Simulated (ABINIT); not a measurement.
## Ge in ABINIT: the effect of target pressure

Ge:

```
Ge
1.0
     0.00000    2.82891    2.82891
     2.82891    0.00000    2.82891
     2.82891    2.82891    0.00000
Ge
2
Cartesian
  4.2434 4.2434 4.2434
  2.8289 2.8289 2.8289
```

Alike in all runs:

| Property | Result |
| --- | --- |
| Program | ABINIT 10.8.3 (patched build) |
| Task | relaxation of cell and atoms |
| Functional | PBE |
| Potentials or basis | JTH PAW PBE v2.0 |
| Cutoff | 599 eV |
| k mesh | 8 × 8 × 8 |
| Occupations | fermi-dirac, width 0.05 eV |
| Spin | no spin polarisation |

Each run relaxes the cell or the atoms first.

```tsv
target pressure	relaxed volume (Å³/atom)	gap on the mesh (eV)
0 GPa	23.96	none
5 GPa	22.28	0.16
10 GPa	21.12	0.40
20 GPa	19.47	0.35
30 GPa	?	?
```

Question: What does the run with target pressure 30 GPa give?

Answer: Relaxed volume 18.30 Å³/atom; gap on the mesh 0.23 eV.

Worked out: In Murnaghan's law V^(-B') rises as a straight line in P. The other rows fit best with B' = 4.4, V0 = 23.96 Å³/atom and B0 = 59 GPa, which gives 18.35 Å³/atom at 30 GPa, against the run's 18.30.

Caveats: the atomic spheres overlap (some runs); the volume moved by over 15 % (some runs).

A k mesh can miss the band edges.

A gap of «none» marks a metal or a gap under the smearing width.

Cost: 5 timed runs behind this (PBE cell relaxation; inputs of 2 atoms) took 1.7 to 3 min of wall time each (median 2.5 min), on one thread of Arm Neoverse V1. Launch command: `abinit run.abi > log 2>&1`. The hosts were shared, so the times are rough.
